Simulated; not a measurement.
**Fe: the effect of functional**

The system is Fe.

```
CELL_PARAMETERS angstrom
0.00000 1.95460 1.97812
1.50836 0.00000 1.97812
1.50836 1.95460 0.00000
ATOMIC_POSITIONS crystal
Fe 0.00000 0.00000 0.00000
```

The cell isn't the ideal one: volume scaled by 1.02.

Alike in all runs:

- Program: an electronic-structure code
- Task: single point
- Potentials or basis: all-electron LAPW, scalar-relativistic
- Cutoff: 311 eV (chosen from the basis error)
- Basis error allowed: 0.001 eV/atom
- k mesh: 13 × 13 × 13
- Occupations: fermi-dirac, width 0.05 eV
- Spin: collinear spin, ferromagnetic start
- Starting moments: [3.0] μB

```csv
functional,pressure (GPa),moment (μB)
LDA,-21.5,2.18
PBEsol,-13.4,2.22
r2SCAN,?,?
```

Q: What does the run with functional r2SCAN give?

A: Pressure 2.5 GPa; moment 2.66 μB.

Wall-clock times: LDA single point, 24 s; PBEsol single point, 27 s; r2SCAN single point, 37 s. They ran on 2 threads of Arm Neoverse V2. Each time covers all that its run computed. The hosts were shared, so the times are rough. The program was a development build.
